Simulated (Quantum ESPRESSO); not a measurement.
Crystal: KNbO3.

```
Nb K O
1.0
     4.02918    0.00000    0.00000
     0.00000    4.02918    0.00000
     0.00000    0.00000    4.02918
Nb K O
1 1 3
Direct
  0.50000 0.50000 0.50000
  0.00000 0.00000 0.00000
  0.50000 0.50000 0.00000
  0.50000 0.00000 0.50000
  0.00000 0.50000 0.50000
```

Measurements of this composition are mostly on another form, of space group No. 38.

- Program: Quantum ESPRESSO 7.5
- Task: single point
- Functional: PBE
- Potentials or basis: SSSP 1.3 efficiency PBE
- Cutoff: 816 eV
- Density cutoff: 6531 eV
- k mesh: 7 × 7 × 7
- Occupations: fermi-dirac, width 0.05 eV
- Spin: no spin polarisation

On this cell: pressure -0.3 GPa; largest force zero by symmetry; band gap on the k mesh 1.57 eV, indirect (least direct gap 2.16 eV).

The same run follows on a disturbed copy (atoms moved at random, drawn with an rms of 0.05 Å):

```
Nb K O
1.0
     4.02918    0.00000    0.00000
     0.00000    4.02918    0.00000
     0.00000    0.00000    4.02918
Nb K O
1 1 3
Direct
  0.49842 0.49171 0.51247
  0.00548 0.00732 0.99458
  0.50461 0.49923 0.00112
  0.48537 0.00003 0.50695
  0.99989 0.50186 0.50330
```

Task: What does the disturbed cell give?

Result: The energy moves by +2.6 meV/atom; pressure 0.0 GPa; largest force 0.366 eV/Å; band gap on the k mesh 1.61 eV, indirect (least direct gap 2.22 eV).

Forces in eV/Å, atoms in the order of the input:
```
Nb   0.037 -0.063  0.094
K   -0.113 -0.174  0.207
O   -0.031  0.033 -0.081
O    0.263  0.212 -0.139
O   -0.155 -0.008 -0.081
```

Stress tensor (GPa, compression positive):
```
-0.24 -0.03 -0.11
-0.03 -0.06 -0.08
-0.11 -0.08  0.24
```

Caveats: an odd mesh through Γ misses points on the zone boundary, where band edges often lie.

Time and hardware: of two timed runs behind this (PBE single point; inputs of 5 atoms), the shorter needed 97 s of wall time and the longer 7.7 min, on one thread of Intel Xeon Platinum 8175M (Skylake/Cascade Lake). Launch command of the longer: `OMP_NUM_THREADS=1 pw.x -in pw.in > pw.out`. The hosts were shared with other jobs.
